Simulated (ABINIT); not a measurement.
The system is Ti3InC.

```xyz
5
Lattice="4.2356 0.0000 0.0000 0.0000 4.2356 0.0000 0.0000 0.0000 4.2356" Properties=species:S:1:pos:R:3 pbc="T T T"
In    0.0000    0.0000    0.0000
Ti    0.0000    2.1178    2.1178
Ti    2.1178    0.0000    2.1178
Ti    2.1178    2.1178    0.0000
C     2.1178    2.1178    2.1178
```

The cell comes from a database or a generator and needn't be the stable form of this composition.

* Program: ABINIT 10.8.3 (patched build)
* Task: single point
* Functional: PBE
* Potentials or basis: JTH PAW PBE v2.0
* Cutoff: 599 eV
* k mesh: 6 × 6 × 6
* Occupations: fermi-dirac, width 0.05 eV
* Spin: no spin polarisation

On this cell: pressure 1.4 GPa; largest force zero by symmetry; band gap on the k mesh none (metal or under the smearing width).

The same run follows on a disturbed copy (atoms moved at random, drawn with an rms of 0.05 Å):

```
CELL_PARAMETERS angstrom
4.23556 0.00000 0.00000
0.00000 4.23556 0.00000
0.00000 0.00000 4.23556
ATOMIC_POSITIONS crystal
In 0.99771 0.99381 0.01388
Ti 0.99149 0.51054 0.48932
Ti 0.50464 0.00004 0.50156
Ti 0.49853 0.49600 0.99411
C 0.49696 0.50698 0.50931
```

Question: What does the disturbed cell give?

Answer: The energy (extrapolated to zero smearing) moves by +18.3 meV/atom; pressure 1.9 GPa; largest force 1.000 eV/Å; band gap on the k mesh none (metal or under the smearing width).

Forces on the atoms (eV/Å):
```
In   0.099  0.332 -0.480
Ti   0.571 -0.545  0.519
Ti  -0.336  0.473 -0.117
Ti  -0.019  0.208  0.903
C   -0.315 -0.468 -0.825
```

Stress tensor (GPa, compression positive):
```
 1.59  0.02 -0.14
 0.02  1.91 -0.38
-0.14 -0.38  2.22
```

Of two timed runs behind this (PBE single point; inputs of 5 atoms), the shorter took 83 s of wall time and the longer 9.1 min, on one thread of Arm Neoverse V1. Launch command: `abinit run.abi > log 2>&1`. The hosts were shared, so the times are rough.
